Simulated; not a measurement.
Property card for SbAs

Theory: DFT PBEsol, scalar-relativistic, plane waves, PAW.

Settings: cutoff 420 eV, Γ-centred mesh 12×12×12 on the computed 2-atom cell, Gaussian smearing of 0.10 eV; no spin polarisation.

The structure is relaxed at this level of theory with its symmetry kept. Whether it is the stable form of this composition wasn't checked.

It takes space group R3m (No. 160, trigonal). The conventional cell has a = 4.058 Å, b = 4.058 Å, c = 10.523 Å, α = 90.00°, β = 90.00°, γ = 120.00°. Sb (site symmetry 3m) is surrounded by 6 As at 2.73 to 3.14 Å. Around As (site symmetry 3m) lie 6 Sb at 2.73 to 3.14 Å.

```json
{
 "Volume per atom": "25.01 Å³",
 "Formation energy from the elements' standard states (uncorrected)": "-0.012 eV/atom",
 "Kohn–Sham band gap": "none (metal)",
 "Density of states at the Fermi level": "0.11 states/eV per cell (so small that it hangs on the mesh: a semimetal, or crossings between mesh points)",
 "Löwdin character within 0.5 eV of the Fermi level": "Sb 5p 47 %, As 4p 34 %, As 4s 9 %",
 "Bulk modulus": "49 GPa",
 "Its pressure derivative": "6.8",
 "Bader charges (e)": "Sb (1 in the cell) 0.40, As (1 in the cell) -0.40"
}
```

Spin-orbit coupling is left out, which matters for the bands of heavy elements.

Time and hardware: 8 of the runs behind this (inputs of 2 atoms) needed 4.8 s to 4.7 min of wall time each (median 2.5 min), on 1 to 4 threads of Intel Xeon at 2.5 GHz (Skylake/Cascade Lake), where recorded. Some hosts were shared with other jobs. The program was a development build.
